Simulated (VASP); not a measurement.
# PbI2 (P-3m1) in VASP: single point with LDA

Aim: the single point of PbI2 with LDA.

Program: VASP 6.6.1. These are calculated values, not measurements. Logs are shortened: lines on timing, memory, paths and dates and some standing lists are left out, and cuts for length are marked.

### Step 1. The cell of the first run

The structure is trigonal, space group P-3m1 (No. 164). Conventional cell: a = 4.555 Å, b = 4.555 Å, c = 6.977 Å, α = 90.00°, β = 90.00°, γ = 120.00°. Pb (site symmetry -3m) has 6 I at 3.21 Å within 4.2 Å. Within 4.2 Å of I (site symmetry 3m) lie 3 Pb at 3.21 Å.

### Step 2. Single point, LDA

File INCAR:

```
PREC = Accurate ; ENCUT = 520
EDIFF = 1E-6 ; ISMEAR = 0
SIGMA = 0.01 ; LREAL = F
LASPH = T ; NELM = 100
ALGO = Normal ; ISIF = 2
LWAVE = F ; LCHARG = T
LELF = T ; LVHAR = T
NBANDS = 21
```

File KPOINTS:

```
regular mesh
0
Gamma
  6 6 4
```

File POSCAR:

```
PbI2
1.0
    4.5550000000      0.0000000000      0.0000000000
   -2.2775000000      3.9447457142      0.0000000000
    0.0000000000      0.0000000000      6.9770000000
Pb I
1 2
Direct
    0.0000000000      0.0000000000      0.0000000000
    0.3333333333      0.6666666667      0.2650000000
    0.6666666667      0.3333333333      0.7350000000
```

Potentials or basis: VASP PAW LDA potentials, release 64 (Pb_d, I).

On the command line:

```console
> cat potpaw_LDA.64/Pb_d/POTCAR potpaw_LDA.64/I/POTCAR > POTCAR
> mpirun -np 1 vasp_std > vasp.out
```

OUTCAR:

```text
PREC = Accurate
   ENCUT = 520
   EDIFF = 1E-6
   ISMEAR = 0
   LREAL = F
   LASPH = T
   NELM = 100
   ISIF = 2

 ion  position               nearest neighbor table
   1  0.000  0.000  0.000-   2 3.21   3 3.21   2 3.21   3 3.21   3 3.21   2 3.21
   2  0.333  0.667  0.265-   1 3.21   1 3.21   1 3.21
   3  0.667  0.333  0.735-   1 3.21   1 3.21   1 3.21

  LATTYP: Found a hexagonal cell.
 ALAT       =     4.5550000000
 C/A-ratio  =     1.5317233809

  Lattice vectors:

 A1 = (   4.5550000000,   0.0000000000,   0.0000000000)
 A2 = (  -2.2775000000,   3.9447457142,   0.0000000000)
 A3 = (   0.0000000000,   0.0000000000,   6.9770000000)

Analysis of symmetry for initial positions (statically):
=====================================================================
 Subroutine PRICEL returns:
 Original cell was already a primitive cell.

 Routine SETGRP: Setting up the symmetry group for a
 hexagonal supercell.

 Subroutine GETGRP returns: Found 12 space group operations
 (whereof 12 operations were pure point group operations)
 out of a pool of 24 trial point group operations.

The static configuration has the point symmetry D_3d.

Analysis of symmetry for dynamics (positions and initial velocities):
=====================================================================
 Subroutine PRICEL returns:
 Original cell was already a primitive cell.

 Routine SETGRP: Setting up the symmetry group for a
 hexagonal supercell.

 Subroutine GETGRP returns: Found 12 space group operations
 (whereof 12 operations were pure point group operations)
 out of a pool of 24 trial point group operations.

The dynamic configuration has the point symmetry D_3d.

 Subroutine INISYM returns: Found 12 space group operations
 (whereof 12 operations are pure point group operations),
 and found     1 'primitive' translations

----------------------------------------------------------------------------------------

                                     Primitive cell

  volume of cell :     125.3649

  direct lattice vectors                    reciprocal lattice vectors
     4.555000000  0.000000000  0.000000000     0.219538968  0.126750882  0.000000000
    -2.277500000  3.944745714  0.000000000     0.000000000  0.253501765  0.000000000
     0.000000000  0.000000000  6.977000000     0.000000000  0.000000000  0.143328078

  length of vectors
     4.555000000  4.555000000  6.977000000     0.253501765  0.253501765  0.143328078

  position of ions in fractional coordinates (direct lattice)
     0.000000000  0.000000000  0.000000000
     0.333333333  0.666666667  0.265000000
     0.666666667  0.333333333  0.735000000

  ion indices of the primitive-cell ions
   primitive index   ion index
                 1           1
                 2           2
                 3           3

----------------------------------------------------------------------------------------

 KPOINTS: regular mesh

Automatic generation of k-mesh.
 Grid dimensions read from file:
 generate k-points for:    6    6    4

 Generating k-lattice:

  Cartesian coordinates                     Fractional coordinates (reciprocal lattice)
     0.036589828  0.021125147  0.000000000     0.166666667  0.000000000  0.000000000
     0.000000000  0.042250294  0.000000000     0.000000000  0.166666667  0.000000000
     0.000000000  0.000000000  0.035832019     0.000000000  0.000000000  0.250000000

  Length of vectors
     0.042250294  0.042250294  0.035832019

  Shift w.r.t. Gamma in fractional coordinates (k-lattice)
     0.000000000  0.000000000  0.000000000

 Subroutine IBZKPT returns following result:
 ===========================================

 Found     24 irreducible k-points:

 Following reciprocal coordinates:
            Coordinates               Weight
  0.000000  0.000000  0.000000      1.000000
  0.166667 -0.000000  0.000000      6.000000
  0.333333 -0.000000  0.000000      6.000000
  0.500000 -0.000000  0.000000      3.000000
  0.166667  0.166667  0.000000      6.000000
  0.333333  0.166667  0.000000     12.000000
[... 16 lines left out ...]
  0.333333  0.166667  0.500000     12.000000
  0.333333  0.333333  0.500000      2.000000
   k-points           NKPTS =     24   k-points in BZ     NKDIM =     24   number of bands    NBANDS=     21
   number of dos      NEDOS =    301   number of ions     NIONS =      3
   total plane-waves  NPLWV =  69984
   dimension x,y,z NGX =    36 NGY =   36 NGZ =   54
   dimension x,y,z NGXF=    72 NGYF=   72 NGZF=  108
   ions per type =               1   2
   NGX,Y,Z   is equivalent  to a cutoff of  13.14, 13.14, 12.87 a.u.
   NGXF,Y,Z  is equivalent  to a cutoff of  26.28, 26.28, 25.73 a.u.
 SYSTEM =  unknown system
   PREC   = accura    normal or accurate (medium, high low for compatibility)
   ISTART =      0    job   : 0-new  1-cont  2-samecut
   ICHARG =      2    charge: 1-file 2-atom 10-const
   ISPIN  =      1    spin polarized calculation?
   LNONCOLLINEAR =      F non collinear calculations
   LSORBIT =      F    spin-orbit coupling
   LASPH  =      T    aspherical Exc in radial PAW
   ENCUT  =  520.0 eV  38.22 Ry    6.18 a.u.   8.47  8.47 12.97*2*pi/ulx,y,z
   NELM   =    100;   NELMIN=  2; NELMDL= -5     # of ELM steps
   EDIFF  = 0.1E-05   stopping-criterion for ELM
   LREAL  =      F    real-space projection
   EDIFFG = 0.1E-04   stopping-criterion for IOM
   NSW    =      0    number of steps for IOM
   IBRION =     -1    ionic relax: 0-MD 1-quasi-New 2-CG
   NFREE  =      0    steps in history (QN), initial steepest desc. (CG)
   ISIF   =      2    stress and relaxation
   ISYM   =      2    0-nonsym 1-usesym 2-fastsym
   POTIM  = 0.5000    time-step for ionic-motion
   TEBEG  =    0.0;   TEEND  =   0.0 temperature during run
   PSTRESS=    0.0 pullay stress
   NELECT =      28.0000    total number of electrons
   NUPDOWN=      -1.0000    fix difference up-down
   EMIN   =  10.00;   EMAX   =-10.00  energy-range for DOS
   EFERMI =   0.00;   METHOD = LEGACY
   ISMEAR =     0;   SIGMA  =   0.01  broadening in eV -4-tet -1-fermi 0-gaus
   EFERMI_NEDOS =   21; number of points for ismear=-14 and -15
   IALGO  =     38    algorithm
   IMIX   =      4    mixing-type and parameters
     AMIX     =   0.40;   BMIX     =  1.00
     AMIX_MAG =   1.60;   BMIX_MAG =  1.00
  volume/ion in A,a.u.               =      41.79       282.00
  Fermi-wavevector in a.u.,A,eV,Ry     =   0.993273  1.877015 13.423400  0.986592
  Thomas-Fermi vector in A             =   2.125144
   LORBIT       =      0    0 simple, 1 ext, 2 COOP (PROOUT), +10 PAW based schemes
   GGA     = CA    functional components
   LHFCALC =     F    Hartree Fock is set to
   AEXX    =    0.0000 exact exchange contribution
   IVDW    =     0    specifies the selected vdW correction
   LEPSILON=     F    determine dielectric tensor
   LRPA    =     F    only Hartree local field effects (RPA)
 non-spin polarized calculation
 Gauss-broadening in eV      SIGMA  =   0.01
  energy-cutoff  :      520.00
  volume of cell :      125.36
 maximum number of plane-waves:      3422
 NGX is ok and might be reduce to    36
   NGX = 17   NGY = 17   NGZ = 25

 number of electron      28.0000001 magnetization

 Free energy of the ion-electron system (eV)
  ---------------------------------------------------
  ext. energy  EPLUGINS =         0.00000000
  ---------------------------------------------------
  free energy    TOTEN  =       -10.02719068 eV

  energy without entropy =      -10.02719068  energy(sigma->0) =      -10.02719068

 E-fermi :   2.5149     XC(G=0):  -8.5050

 val. band max:        2.4744688463   @ k =   0.0000   0.0000   0.5000
 cond. band min:       4.5024417852   @ k =   0.0000   0.0000   0.5000
 fundamental gap:      2.0279729389
 Fermi energy:         2.5149346312

 k-point     1 :       0.0000    0.0000    0.0000
  band No.  band energies     occupation
      1     -13.5951      2.00000
      2     -13.5951      2.00000
      3     -13.5751      2.00000
      4     -13.5672      2.00000
      5     -13.5672      2.00000
      6      -9.7981      2.00000
[... 13 lines left out ...]
     20      10.1359      0.00000
     21      10.2967      0.00000

 k-point     2 :       0.1667   -0.0000    0.0000
  band No.  band energies     occupation
      1     -13.6058      2.00000
      2     -13.5922      2.00000
      3     -13.5725      2.00000
      4     -13.5684      2.00000
      5     -13.5653      2.00000
      6      -9.6726      2.00000
[... 13 lines left out ...]
     20       9.6829      0.00000
     21      10.3763      0.00000

 k-point     3 :       0.3333   -0.0000    0.0000
  band No.  band energies     occupation
      1     -13.6281      2.00000
      2     -13.5890      2.00000
      3     -13.5744      2.00000
      4     -13.5625      2.00000
      5     -13.5587      2.00000
      6      -9.3636      2.00000
[... 13 lines left out ...]
     20      10.5440      0.00000
     21      11.1496      0.00000

 k-point     4 :       0.5000   -0.0000    0.0000
  band No.  band energies     occupation
      1     -13.6393      2.00000
      2     -13.5885      2.00000
      3     -13.5760      2.00000
      4     -13.5587      2.00000
      5     -13.5543      2.00000
      6      -9.1355      2.00000
[... 13 lines left out ...]
     20      11.2740      0.00000
     21      12.1458      0.00000

 k-point     5 :       0.1667    0.1667    0.0000
  band No.  band energies     occupation
      1     -13.6187      2.00000
      2     -13.5932      2.00000
      3     -13.5700      2.00000
      4     -13.5688      2.00000
      5     -13.5598      2.00000
      6      -9.4527      2.00000
[... 13 lines left out ...]
     20      10.2901      0.00000
     21      10.9942      0.00000
[... 382 lines left out ...]
     20      10.4774      0.00000
     21      11.1280      0.00000

 k-point    22 :       0.1667    0.1667    0.5000
  band No.  band energies     occupation
      1     -13.6190      2.00000
      2     -13.5933      2.00000
      3     -13.5701      2.00000
      4     -13.5688      2.00000
      5     -13.5598      2.00000
      6      -9.3187      2.00000
[... 13 lines left out ...]
     20       9.9214      0.00000
     21      10.2150      0.00000

 k-point    23 :       0.3333    0.1667    0.5000
  band No.  band energies     occupation
      1     -13.6305      2.00000
      2     -13.5968      2.00000
      3     -13.5718      2.00000
      4     -13.5618      2.00000
      5     -13.5565      2.00000
      6      -9.0761      2.00000
[... 13 lines left out ...]
     20      10.4184      0.00000
     21      10.5764      0.00000

 k-point    24 :       0.3333    0.3333    0.5000
  band No.  band energies     occupation
      1     -13.6159      2.00000
      2     -13.6159      2.00000
      3     -13.5635      2.00000
      4     -13.5635      2.00000
      5     -13.5611      2.00000
      6      -8.9602      2.00000
[... 13 lines left out ...]
     20      10.0348      0.00000
     21      10.4868      0.00000

------------------------ aborting loop because EDIFF is reached ----------------------------------------

  FORCE on cell =-STRESS in cart. coord.  units (eV):
  Direction    XX          YY          ZZ          XY          YZ          ZX
  --------------------------------------------------------------------------------------
  -------------------------------------------------------------------------------------
  Total       -0.8094425     -0.8094425     -0.7549093      0.0000000     -0.0000000      0.0000000
  in kB      -10.3447615    -10.3447615     -9.6478213      0.0000000     -0.0000000      0.0000000
  external PRESSURE =     -10.1124481 kB  Pullay stress =       0.0000000 kB

 VOLUME and BASIS-vectors are now :
 -----------------------------------------------------------------------------
  energy-cutoff  :      520.00
  volume of cell :      125.36
      direct lattice vectors                 reciprocal lattice vectors
     4.555000000  0.000000000  0.000000000     0.219538968  0.126750882  0.000000000
    -2.277500000  3.944745714  0.000000000     0.000000000  0.253501765  0.000000000
     0.000000000  0.000000000  6.977000000     0.000000000  0.000000000  0.143328078

 POSITION                                       TOTAL-FORCE (eV/Angst)
 -----------------------------------------------------------------------------------
      0.00000      0.00000      0.00000        -0.000000      0.000000      0.000000
     -0.00000      2.62983      1.84891         0.000000     -0.000000     -0.056736
      2.27750      1.31492      5.12809        -0.000000      0.000000      0.056736
 -----------------------------------------------------------------------------------
    total drift:                               -0.000000     -0.000000      0.000000

  FREE ENERGIE OF THE ION-ELECTRON SYSTEM (eV)
  ---------------------------------------------------
  free  energy   TOTEN  =       -10.0271906806 eV

  energy  without entropy=      -10.0271906806  energy(sigma->0) =      -10.02719068
```

It took 36 s on 1 thread of Intel Xeon 6975P-C (Granite Rapids), shared host; peak memory 0.23 GiB.

What came out:

| Property | Result |
| --- | --- |
| Free energy | -10.0272 eV |
| Pressure | -1.0 GPa |
| Largest force | 0.057 eV/Å |
| Band gap on the k mesh | 2.03 eV, direct |

Forces on the atoms (eV/Å):
```
Pb   0.000  0.000  0.000
I    0.000  0.000 -0.057
I    0.000  0.000  0.057
```

Caveat: spin-orbit coupling is left out, which moves the levels of the heavy elements.
